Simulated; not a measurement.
**CrAgS2 under changes of volume**

One of the cells (18.080 Å³/atom); the others are scaled copies at fixed shape and fractional positions:

```
Ag Cr S
1.0
     1.74870    1.00961    6.82700
    -1.74870    1.00961    6.82700
     0.00000   -2.01922    6.82700
Ag Cr S
1 1 2
Direct
  0.84400 0.84400 0.84400
  0.00000 0.00000 0.00000
  0.26590 0.26590 0.26590
  0.72870 0.72870 0.72870
```

```yaml
Program: an electronic-structure code
Functional: BLYP
Potentials_or_basis: built-in PAW
Cutoff: "420 eV (not typed: the program's choice for these potentials)"
k_mesh: 9 × 9 × 9
Occupations: fermi-dirac, width 0.05 eV
Spin: collinear spin, ferromagnetic start
Starting_moments: "[0.0, 3.0, 0.0, 0.0] μB"
```

| volume (Å³/atom) | energy over the lowest point (meV/atom) | pressure (GPa) | gap on the mesh (eV) | largest force (eV/Å) |
| --- | --- | --- | --- | --- |
| 16.995 | 96.64 | 14.1 | 0.47 | 0.451 |
| 17.357 | ? | ? | ? | ? |
| 17.718 | 44.87 | 9.0 | 0.63 | 0.431 |
| 18.080 | 27.08 | 6.8 | 0.70 | 0.484 |
| 18.441 | 13.97 | 4.8 | 0.77 | 0.534 |
| 18.803 | 5.09 | 3.1 | 0.84 | 0.581 |
| 19.164 | 0.00 | 1.5 | 0.86 | 0.625 |

Task: What does the run at 17.357 Å³/atom give?

Result: Energy over the lowest point 67.87 meV/atom; pressure 11.4 GPa; gap on the mesh 0.55 eV; largest force 0.412 eV/Å.

Worked out: A Birch-Murnaghan fit of order 3 (a polynomial in V^(-2/3)) to the other rows has its minimum at 19.53 Å³/atom, just outside them, with B0 = V·E''(V) = 74 GPa and B' = 4.6 at fixed shape and positions, which overstates the stiffness. It gives 67.83 meV/atom at 17.357 Å³/atom, against the run's 67.87, and -dE/dV = 11.4 GPa, against 11.4. A parabola through the other rows of the gap, of slope 4.03 eV per unit of ln V there, gives 0.56 eV, against the run's 0.55.

Energies are extrapolated to zero smearing.

Caveats: odd divisions of the mesh miss points on the zone boundary, where band edges often lie, so the gap on the mesh can be too wide; a cell with one magnetic atom can't hold antiferromagnetic order, which such compounds often take; the PAW data sets come from PBE, with cores solved anew for the run's functional, which leaves a small shift of forces and pressure.

A mesh can miss the band edges. Spin-orbit coupling on Ag is left out.

Run times: 7 timed runs behind this (BLYP single point; inputs of 4 atoms) took 21 to 32 s of wall time each (median 24 s), on 2 threads of Arm Neoverse V1. Launch command: `dft run input.yaml --threads 2 --pin off --max-ram 5120MiB --backend cpu --events-out ev --progress --plain --runs-dir out`. The hosts were shared, so the times are rough. The program was a development build.
